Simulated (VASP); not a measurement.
# BeSe: parallel tempering

BeSe, F-43m (no. 216), 8 atoms in the cell. PBE, parallel tempering; PAW potentials Se, Be (PBE set).

Ensemble: parallel tempering; Temperatures (K): 300, 330, 363, 399; Steps between swap attempts: 5.

## Input

01/INCAR:
```
GGA = PE
PREC = Normal
ENCUT = 250
EDIFF = 1e-05
NELMIN = 4
NELM = 60
ALGO = Normal
LREAL = Auto
LASPH = .TRUE.
ISMEAR = 0
SIGMA = 0.05
ISYM = 0
LWAVE = .FALSE.
LCHARG = .FALSE.
IBRION = 0
NSW = 400
POTIM = 1.0
ISIF = 2
RANDOM_SEED = 434906 0 0
MDALGO = 3
LANGEVIN_GAMMA = 10 10
IMAGES = 4
LTEMPER = .TRUE.
NTEMPER = 5
TEBEG = 300
TEEND = 300
```

02/INCAR:
```
GGA = PE
PREC = Normal
ENCUT = 250
EDIFF = 1e-05
NELMIN = 4
NELM = 60
ALGO = Normal
LREAL = Auto
LASPH = .TRUE.
ISMEAR = 0
SIGMA = 0.05
ISYM = 0
LWAVE = .FALSE.
LCHARG = .FALSE.
IBRION = 0
NSW = 400
POTIM = 1.0
ISIF = 2
RANDOM_SEED = 434907 0 0
MDALGO = 3
LANGEVIN_GAMMA = 10 10
IMAGES = 4
LTEMPER = .TRUE.
NTEMPER = 5
TEBEG = 330
TEEND = 330
```

03/INCAR:
```
GGA = PE
PREC = Normal
ENCUT = 250
EDIFF = 1e-05
NELMIN = 4
NELM = 60
ALGO = Normal
LREAL = Auto
LASPH = .TRUE.
ISMEAR = 0
SIGMA = 0.05
ISYM = 0
LWAVE = .FALSE.
LCHARG = .FALSE.
IBRION = 0
NSW = 400
POTIM = 1.0
ISIF = 2
RANDOM_SEED = 434908 0 0
MDALGO = 3
LANGEVIN_GAMMA = 10 10
IMAGES = 4
LTEMPER = .TRUE.
NTEMPER = 5
TEBEG = 363
TEEND = 363
```

04/INCAR:
```
GGA = PE
PREC = Normal
ENCUT = 250
EDIFF = 1e-05
NELMIN = 4
NELM = 60
ALGO = Normal
LREAL = Auto
LASPH = .TRUE.
ISMEAR = 0
SIGMA = 0.05
ISYM = 0
LWAVE = .FALSE.
LCHARG = .FALSE.
IBRION = 0
NSW = 400
POTIM = 1.0
ISIF = 2
RANDOM_SEED = 434909 0 0
MDALGO = 3
LANGEVIN_GAMMA = 10 10
IMAGES = 4
LTEMPER = .TRUE.
NTEMPER = 5
TEBEG = 399
TEEND = 399
```

INCAR:
```
SYSTEM = BeSe
ALGO     = Normal         ! electronic algorithm
EDIFF    = 1E-5           ! SCF threshold, eV
ENCUT    = 250            ! plane-wave cutoff, eV
GGA      = PE             ! functional
IBRION   = 0              ! ionic algorithm
IMAGES   = 4            
ISIF     = 2              ! what is computed and relaxed
ISMEAR   = 0              ! smearing method
ISYM     = 0            
LANGEVIN_GAMMA= 10 10        
LASPH    = .True.         ! aspherical terms in the spheres
LCHARG   = .False.        ! write CHGCAR
LREAL    = Auto         
LTEMPER  = .True.       
LWAVE    = .False.        ! write WAVECAR
MDALGO   = 3            
NELM     = 60             ! most SCF steps
NELMIN   = 4            
NSW      = 400            ! ionic steps
NTEMPER  = 5            
POTIM    = 1.0            ! step
PREC     = Normal         ! precision mode
RANDOM_SEED= 434906 0 0   
SIGMA    = 0.05           ! smearing width, eV
TEBEG    = 300          
TEEND    = 300           
```

KPOINTS:
```
k-points
0
Monkhorst-Pack
  2 2 2
```

01/POSCAR:
```
BeSe
1.0
    5.0700000000      0.0000000000      0.0000000000
    0.0000000000      5.0700000000      0.0000000000
    0.0000000000      0.0000000000      5.0700000000
Se Be
4 4
Direct
    0.2500000000      0.2500000000      0.2500000000
    0.2500000000      0.7500000000      0.7500000000
    0.7500000000      0.2500000000      0.7500000000
    0.7500000000      0.7500000000      0.2500000000
    0.0000000000      0.0000000000      0.0000000000
    0.0000000000      0.5000000000      0.5000000000
    0.5000000000      0.0000000000      0.5000000000
    0.5000000000      0.5000000000      0.0000000000
```

02/POSCAR:
```
BeSe
1.0
    5.0700000000      0.0000000000      0.0000000000
    0.0000000000      5.0700000000      0.0000000000
    0.0000000000      0.0000000000      5.0700000000
Se Be
4 4
Direct
    0.2500000000      0.2500000000      0.2500000000
    0.2500000000      0.7500000000      0.7500000000
    0.7500000000      0.2500000000      0.7500000000
    0.7500000000      0.7500000000      0.2500000000
    0.0000000000      0.0000000000      0.0000000000
    0.0000000000      0.5000000000      0.5000000000
    0.5000000000      0.0000000000      0.5000000000
    0.5000000000      0.5000000000      0.0000000000
```

03/POSCAR:
```
BeSe
1.0
    5.0700000000      0.0000000000      0.0000000000
    0.0000000000      5.0700000000      0.0000000000
    0.0000000000      0.0000000000      5.0700000000
Se Be
4 4
Direct
    0.2500000000      0.2500000000      0.2500000000
    0.2500000000      0.7500000000      0.7500000000
    0.7500000000      0.2500000000      0.7500000000
    0.7500000000      0.7500000000      0.2500000000
    0.0000000000      0.0000000000      0.0000000000
    0.0000000000      0.5000000000      0.5000000000
    0.5000000000      0.0000000000      0.5000000000
    0.5000000000      0.5000000000      0.0000000000
```

04/POSCAR:
```
BeSe
1.0
    5.0700000000      0.0000000000      0.0000000000
    0.0000000000      5.0700000000      0.0000000000
    0.0000000000      0.0000000000      5.0700000000
Se Be
4 4
Direct
    0.2500000000      0.2500000000      0.2500000000
    0.2500000000      0.7500000000      0.7500000000
    0.7500000000      0.2500000000      0.7500000000
    0.7500000000      0.7500000000      0.2500000000
    0.0000000000      0.0000000000      0.0000000000
    0.0000000000      0.5000000000      0.5000000000
    0.5000000000      0.0000000000      0.5000000000
    0.5000000000      0.5000000000      0.0000000000
```

Commands:
```
cat potpaw_PBE.64/Se/POTCAR potpaw_PBE.64/Be/POTCAR > POTCAR
mpirun -np 4 vasp_std > vasp.out
```

## Result

Mean potential energy by target temperature, over all images (they swap their temperatures):

| Target temperature (K) | Mean potential energy (eV/atom) |
|---|---|
| 300 | -4.3495 |
| 330 | -4.3457 |
| 363 | -4.3429 |
| 399 | -4.3408 |

01/OSZICAR:
```
N       E                     dE             d eps       ncg     rms          rms(c)
DAV:   1     0.913241946208E+02    0.91324E+02   -0.87874E+03   168   0.732E+02
DAV:   2    -0.286570685722E+02   -0.11998E+03   -0.11487E+03   236   0.158E+02
DAV:   3    -0.355507314595E+02   -0.68937E+01   -0.68606E+01   216   0.416E+01
DAV:   4    -0.356200046864E+02   -0.69273E-01   -0.69220E-01   188   0.460E+00
DAV:   5    -0.356211345121E+02   -0.11298E-02   -0.11298E-02   193   0.533E-01    0.725E+00
DAV:   6    -0.351801975090E+02    0.44094E+00   -0.25821E-01   168   0.256E+00    0.454E+00
DAV:   7    -0.350154211411E+02    0.16478E+00   -0.48196E-01   168   0.353E+00    0.514E-01
DAV:   8    -0.350193835731E+02   -0.39624E-02   -0.13727E-02   178   0.648E-01    0.647E-02
DAV:   9    -0.350198261100E+02   -0.44254E-03   -0.41986E-04   198   0.124E-01    0.414E-02
DAV:  10    -0.350199357332E+02   -0.10962E-03   -0.12715E-04   178   0.668E-02    0.600E-03
DAV:  11    -0.350199392769E+02   -0.35437E-05   -0.48183E-06   139   0.126E-02
      1 T=   296. E= -.34714144E+02 F= -.35019939E+02 E0= -.35019939E+02  EK= 0.30579E+00 SP= 0.00E+00 SK= 0.00E+00
[... left out ...]
    371 T=   202. E= -.34625580E+02 F= -.34834539E+02 E0= -.34834539E+02  EK= 0.20896E+00 SP= 0.00E+00 SK= 0.00E+00
    399 T=   262. E= -.34606137E+02 F= -.34877183E+02 E0= -.34877183E+02  EK= 0.27105E+00 SP= 0.00E+00 SK= 0.00E+00
[... last step whole ...]
       N       E                     dE             d eps       ncg     rms          rms(c)
DAV:   1    -0.348772762163E+02   -0.92668E-04   -0.11042E-03   168   0.593E-01    0.311E-02
DAV:   2    -0.348773529128E+02   -0.76697E-04   -0.81857E-04   188   0.156E-01    0.154E-02
DAV:   3    -0.348773515594E+02    0.13534E-05   -0.70001E-06   144   0.177E-02    0.103E-02
DAV:   4    -0.348773504198E+02    0.11396E-05   -0.36230E-06   129   0.112E-02
    400 T=   269. E= -.34599251E+02 F= -.34877350E+02 E0= -.34877350E+02  EK= 0.27810E+00 SP= 0.00E+00 SK= 0.00E+00
```

Limits: 400 fs of 8 atoms are too short for converged averages; the cell is only 5.1 Å across, so each atom moves in step with near copies of itself.

VASP 6.6.1 took 934 s on 4 cores (Intel Xeon 6975P-C (Granite Rapids)), a shared host.
